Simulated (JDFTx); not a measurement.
# AlP (F-43m) in JDFTx: reference runs

Reference runs on AlP: the cell as given.

Program: JDFTx 1.7.0 (patched build). These are calculated values, not measurements. Logs are shortened: lines on timing, memory, paths and dates and some standing lists are left out, and cuts for length are marked. The log counts tension as positive stress, the text compression.

**What was measured.**

From a printed reference work, data compilation, for a bulk crystal of AlP at 4.2 K: band gap 2.505 eV (indirect).

The runs below are set against these values where they give the same quantity.

## 1. The crystal as given

Symmetry: F-43m, No. 216, cubic system. Conventional cell: a = 5.451 Å, b = 5.451 Å, c = 5.451 Å, α = 90.00°, β = 90.00°, γ = 90.00°. Around P (site symmetry -43m) lie 4 Al at 2.36 Å. Al (site symmetry -43m) has 4 P at 2.36 Å as nearest neighbours.

## 2. Single point, PBEsol

Contents of AlP.in:

```
lattice \
    0.0000000000     5.1504485527     5.1504485527 \
    5.1504485527     0.0000000000     5.1504485527 \
    5.1504485527     5.1504485527     0.0000000000
coords-type Lattice
ion P      0.7500000000     0.7500000000     0.7500000000 1
ion Al     0.0000000000     0.0000000000     0.0000000000 1

ion-species pseudo/P.upf
ion-species pseudo/Al.upf
elec-cutoff 22 176
elec-ex-corr gga-PBEsol
kpoint-folding 8 8 8
elec-smearing Fermi 0.0018374661
elec-n-bands 9
electronic-SCF nIterations 100 energyDiffThreshold 1e-09
electronic-minimize nIterations 30 energyDiffThreshold 1e-7
converge-empty-states yes
forces-output-coords Cartesian

dump-name run.$VAR
dump End Ecomponents EigStats BandEigs Kpoints Forces Stress
```

Potentials or basis: PseudoDojo-SR-PBEsol-0.4.1-standard with smoothed tails.

Launch:

```sh
$ jdftx -c 1 -i AlP.in -o AlP.out
```

The log of the run:

```text
*************** JDFTx 1.7.0 (patched build) ***************

Input parsed successfully to the following command list (including defaults):
[... the input with its defaults ...]

---------- Setting up symmetries ----------

Found 48 point-group symmetries of the bravais lattice
Found 24 space-group symmetries with basis
Applied RMS atom displacement 0 bohrs to make symmetries exact.

---------- Initializing the Grid ----------
R =
[            0      5.15045      5.15045  ]
[      5.15045            0      5.15045  ]
[      5.15045      5.15045            0  ]
unit cell volume = 273.253
G =
[  -0.609965   0.609965   0.609965  ]
[   0.609965  -0.609965   0.609965  ]
[   0.609965   0.609965  -0.609965  ]
Minimum fftbox size, Smin = [  44  44  44  ]
Chosen fftbox size, S = [  48  48  48  ]

---------- Initializing tighter grid for wavefunction operations ----------
R =
[            0      5.15045      5.15045  ]
[      5.15045            0      5.15045  ]
[      5.15045      5.15045            0  ]
unit cell volume = 273.253
G =
[  -0.609965   0.609965   0.609965  ]
[   0.609965  -0.609965   0.609965  ]
[   0.609965   0.609965  -0.609965  ]
Minimum fftbox size, Smin = [  32  32  32  ]
Chosen fftbox size, S = [  32  32  32  ]

---------- Exchange Correlation functional ----------
Initalized PBEsol GGA exchange.
Initalized PBEsol GGA correlation.

---------- Setting up pseudopotentials ----------
Width of ionic core gaussian charges (only for fluid interactions / plotting) set to 0

Reading pseudopotential file 'pseudo/P.upf':
  'P' pseudopotential, 'PBESOL' functional
  Generated using ONCVPSP code by D. R. Hamann
  5 valence electrons, 2 orbitals, 6 projectors, 1001 radial grid points, with lMax = 2
    3S    l: 0   occupation:  2.0   eigenvalue: -0.511448
    3P    l: 1   occupation:  3.0   eigenvalue: -0.201377
  Core radius for overlap checks: 1.66 bohrs.

Reading pseudopotential file 'pseudo/Al.upf':
  'Al' pseudopotential, 'PBESOL' functional
  Generated using ONCVPSP code by D. R. Hamann
  3 valence electrons, 2 orbitals, 6 projectors, 1001 radial grid points, with lMax = 2
    3S    l: 0   occupation:  2.0   eigenvalue: -0.283523
    3P    l: 1   occupation:  1.0   eigenvalue: -0.098840
  Core radius for overlap checks: 1.74 bohrs.

Initialized 2 species with 2 total atoms.

Folded 1 k-points by 8x8x8 to 512 k-points.

---------- Setting up k-points, bands, fillings ----------
Adding inversion symmetry to k-mesh for non-inversion-symmetric unit cell.
Reduced to 29 k-points under symmetry.
Computing the number of bands and number of electrons
Calculating initial fillings.
nElectrons:   8.000000   nBands: 9   nStates: 29

----- Setting up reduced wavefunction bases (one per k-point) -----
average nbasis = 1347.396 , ideal nbasis = 1346.769

---------- Setting up ewald sum ----------
Optimum gaussian width for ewald sums = 2.339245 bohr.
Real space sum over 1331 unit cells with max indices [  5  5  5  ]
Reciprocal space sum over 2197 terms with max indices [  6  6  6  ]

---------- Allocating electronic variables ----------
Initializing wave functions:  linear combination of atomic orbitals
Note: number of bands (9) exceeds available atomic orbitals (8)
P pseudo-atom occupations:   s ( 2 )  p ( 3 )
Al pseudo-atom occupations:   s ( 2 )  p ( 1 )
	FillingsUpdate:  mu: +0.263834702  nElectrons: 8.000000
LCAOMinimize: Iter:   0  F: -8.6875497092178833  |grad|_K:  4.492e-03  alpha:  1.000e+00
	FillingsUpdate:  mu: +0.252343620  nElectrons: 8.000000
LCAOMinimize: Iter:   1  F: -8.7000951827587869  |grad|_K:  1.055e-04  alpha:  5.040e-01  linmin: -6.785e-01  cgtest:  9.434e-01
LCAOMinimize: Encountered beta<0, resetting CG.
[... 4 lines of inner loops ...]
LCAOMinimize: Encountered beta<0, resetting CG.
	FillingsUpdate:  mu: +0.252127847  nElectrons: 8.000000
LCAOMinimize: Iter:   4  F: -8.7001019840658529  |grad|_K:  4.292e-08  alpha:  5.892e-01  linmin: -4.078e-03  cgtest:  7.635e-03
LCAOMinimize: Converged (|Delta F|<1.000000e-06 for 2 iters).

-------- Electronic minimization -----------
Will mix electronic density at each iteration.
	FillingsUpdate:  mu: +0.252127847  nElectrons: 8.000000
	FillingsUpdate:  mu: +0.208033817  nElectrons: 8.000000
SCF: Cycle:  0   F: -8.752115411331708   dF: -5.201e-02   |Residual|: 5.500e-02   |deigs|: 1.235e-01
	FillingsUpdate:  mu: +0.208150426  nElectrons: 8.000000
SCF: Cycle:  1   F: -8.753574118662943   dF: -1.459e-03   |Residual|: 3.136e-02   |deigs|: 1.068e-02
	FillingsUpdate:  mu: +0.210479973  nElectrons: 8.000000
SCF: Cycle:  2   F: -8.753870724200947   dF: -2.966e-04   |Residual|: 4.438e-03   |deigs|: 3.522e-03
	FillingsUpdate:  mu: +0.210753441  nElectrons: 8.000000
SCF: Cycle:  3   F: -8.753887783252107   dF: -1.706e-05   |Residual|: 2.059e-03   |deigs|: 1.007e-03
	FillingsUpdate:  mu: +0.211181514  nElectrons: 8.000000
SCF: Cycle:  4   F: -8.753890135818482   dF: -2.353e-06   |Residual|: 7.066e-04   |deigs|: 4.518e-04
	FillingsUpdate:  mu: +0.211211472  nElectrons: 8.000000
SCF: Cycle:  5   F: -8.753890482148583   dF: -3.463e-07   |Residual|: 1.057e-04   |deigs|: 1.793e-04
	FillingsUpdate:  mu: +0.211217545  nElectrons: 8.000000
SCF: Cycle:  6   F: -8.753890584511257   dF: -1.024e-07   |Residual|: 4.607e-05   |deigs|: 3.135e-04
	FillingsUpdate:  mu: +0.211214448  nElectrons: 8.000000
SCF: Cycle:  7   F: -8.753890622536087   dF: -3.802e-08   |Residual|: 1.900e-05   |deigs|: 4.157e-04
	FillingsUpdate:  mu: +0.211216996  nElectrons: 8.000000
SCF: Cycle:  8   F: -8.753890635009228   dF: -1.247e-08   |Residual|: 3.588e-06   |deigs|: 2.182e-04
	FillingsUpdate:  mu: +0.211216780  nElectrons: 8.000000
SCF: Cycle:  9   F: -8.753890639787659   dF: -4.778e-09   |Residual|: 1.872e-06   |deigs|: 4.873e-04
	FillingsUpdate:  mu: +0.211217000  nElectrons: 8.000000
SCF: Cycle: 10   F: -8.753890641610958   dF: -1.823e-09   |Residual|: 5.686e-07   |deigs|: 2.161e-04
	FillingsUpdate:  mu: +0.211216952  nElectrons: 8.000000
SCF: Cycle: 11   F: -8.753890642234460   dF: -6.235e-10   |Residual|: 3.166e-07   |deigs|: 1.736e-04
	FillingsUpdate:  mu: +0.211216962  nElectrons: 8.000000
SCF: Cycle: 12   F: -8.753890642479426   dF: -2.450e-10   |Residual|: 1.584e-07   |deigs|: 3.022e-04
SCF: Converged (|Delta E|<1.000000e-09 for 2 iters).

Setting wave functions to eigenvectors of Hamiltonian
Converging empty states (this may take a while):
EmptyStates: None of the convergence criteria satisfied.
|deigs|: 4.556e-04

# Stress tensor in Cartesian coordinates [Eh/a0^3]:
[ -2.98027e-05            0            0  ]
[            0 -2.98027e-05            0  ]
[            0            0 -2.98027e-05  ]

# Ionic positions in lattice coordinates:
ion P   0.750000000000000   0.750000000000000   0.750000000000000 1
ion Al   0.000000000000000   0.000000000000000   0.000000000000000 1

# Forces in Cartesian coordinates:
force P  -0.000000000000000   0.000000000000000  -0.000000000000000 1
force Al   0.000000000000000  -0.000000000000000   0.000000000000000 1

# Energy components:
   Eewald =       -8.7343552595229070
       EH =        0.9047422722778331
     Eloc =       -3.1944095475945700
      Enl =        1.4813577063334935
      Exc =       -3.1301413264982285
 Exc_core =        0.5294184285090610
       KE =        3.3894970845485517
-------------------------------------
     Etot =       -8.7538906419467679
       TS =        0.0000000005326579
-------------------------------------
        F =       -8.7538906424794263

IonicMinimize: Iter:   0  F: -8.753890642479426  |grad|_K:  3.659e-36
IonicMinimize: Converged (|grad|_K<1.000000e-04).

#--- Lowdin population analysis ---
# oxidation-state P -0.311
# oxidation-state Al +0.368

Dumping 'run.eigStats' ...
	eMin: -0.240163 at state 0 ( [ +0.000000 +0.000000 +0.000000 ] spin 0 )
	HOMO: +0.184659 at state 0 ( [ +0.000000 +0.000000 +0.000000 ] spin 0 )
	mu  : +0.211217
	LUMO: +0.237049 at state 20 ( [ +0.000000 +0.500000 +0.500000 ] spin 0 )
	eMax: +0.624566 at state 20 ( [ +0.000000 +0.500000 +0.500000 ] spin 0 )
	HOMO-LUMO gap: +0.052390
	Optical gap  : +0.118137 at state 0 ( [ +0.000000 +0.000000 +0.000000 ] spin 0 )
WARNING: the last solve of the electrons (or of bands or displaced states from it) ended unconverged.
Done!
[note: mu as printed may lie anywhere between the filled and the empty levels]
```

Wall time 20 s (1 thread of Arm Neoverse V1, shared host); peak memory 0.07 GiB.

What came out:

| Quantity | Value |
| --- | --- |
| Free energy | -238.2055 eV |
| Pressure | 0.9 GPa |
| Band gap on the k mesh | 1.43 eV, indirect (least direct gap 3.21 eV) |
| Loewdin charges | P -0.31; Al +0.37 e |

Caveat: the empty levels aren't tightly converged.

## 3. Against experiment

Step 2. Measured gap of AlP: 2.505 eV (indirect; 4.2 K; a printed reference work, data compilation). This calculation gives 1.43 eV (-1.08 eV). The value is that of PBEsol on a finite k mesh, which can miss the band edges, without temperature or zero-point motion. Semilocal functionals fall short of measured gaps as a rule.
